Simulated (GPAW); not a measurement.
Write an ASE script for GPAW 26.7.0 that does the following.

```
Task                : band structure
Functional          : PBEsol
Potentials or basis : PAW data sets generated in the run's folder for this functional
Cutoff              : 600 eV
Basis               : pw
k mesh              : 6 × 6 × 6
Occupations         : fermi-dirac, width 0.05 eV
Spin                : collinear spin, ferromagnetic start
Starting moments    : [0.0, 0.0, 0.0, 2.0] μB
Hubbard terms       : Co d U = 4 eV
Maxiter             : 150
Band path           : GXMGRX,MR
Band points         : 100
```

The system is CoPd3.

```
Pd Co
1.0
     3.85037    0.00000    0.00000
     0.00000    3.85037    0.00000
     0.00000    0.00000    3.85037
Pd Co
3 1
Cartesian
  1.9252 1.9252 0.0000
  1.9252 0.0000 1.9252
  0.0000 1.9252 1.9252
  0.0000 0.0000 0.0000
```

The cell comes from a database or a generator and needn't be the stable form of this composition.

One way to write it, as run:

run.py

```python
from ase import Atoms
from ase.dft.bandgap import bandgap
from ase.io import write
from ase.units import GPa
from gpaw import GPAW, PW, setup_paths

setup_paths.insert(0, '.')

atoms = Atoms(['Pd', 'Pd', 'Pd', 'Co'],
              cell=[[3.85037485, 0.0, 0.0],
                    [0.0, 3.85037485, 0.0],
                    [0.0, 0.0, 3.85037485]],
              scaled_positions=[[0.5, 0.5, 0.0],
                                [0.5, 0.0, 0.5],
                                [0.0, 0.5, 0.5],
                                [0.0, 0.0, 0.0]],
              pbc=True)
atoms.set_initial_magnetic_moments([0.0, 0.0, 0.0, 2.0])

calc = GPAW(mode=PW(600),
            xc='PBEsol',
            kpts={'size': (6, 6, 6), 'gamma': True},
            occupations={'name': 'fermi-dirac', 'width': 0.05},
            setups={'Co': ':d,4.0'},
            nbands=50,
            convergence={'density': 1e-05, 'energy': 1e-05},
            maxiter=150,
            txt='gpaw.txt')
atoms.calc = calc
energy = atoms.get_potential_energy()
forces = atoms.get_forces()
stress = atoms.get_stress()
calc.write('gs.gpw')
write('result.traj', atoms)
print(f'Energy: {energy:.6f} eV')
print('Forces (eV/A):')
print(forces.round(4))
print('Stress (GPa):', (stress / GPa).round(3))
print('Moments:', calc.get_magnetic_moments().round(3))
print('Fermi level:', round(calc.get_fermi_level(), 4), 'eV')
print(f'Gap: {bandgap(calc)[0]:.4f} eV, direct: {bandgap(calc, direct=True)[0]:.4f} eV')

path = atoms.cell.bandpath('GXMGRX,MR', npoints=100, eps=1e-4)
bs_calc = calc.fixed_density(kpts=path, symmetry='off', nbands=69,
                             convergence={'bands': 'CBM+6.0', 'eigenstates': 1e-6}, txt='bands.txt')
bs = bs_calc.band_structure()
bs.write('bs.json')
print(f'Gap on the path: {bandgap(bs_calc)[0]:.4f} eV')
```

Potentials or basis: PAW data sets generated in the run's folder for this functional, pw.

Run with:

```sh
$ gpaw-setup -f PBEsol Co Pd
$ OMP_NUM_THREADS=1 python run.py
```

Results of the run:

| Quantity | Value |
| --- | --- |
| Pressure | -0.3 GPa |
| Band gap along the path | none (metal or under the smearing width) |
| Net moment | 3.00 μB per cell |
| Site moments | Pd +0.17; Co +2.47 μB |

Caveat: the U is typed as a test and isn't derived for this compound.

Run time: 6.8 min on 1 thread of Arm Neoverse V2 (shared host), peak memory 0.75 GiB.
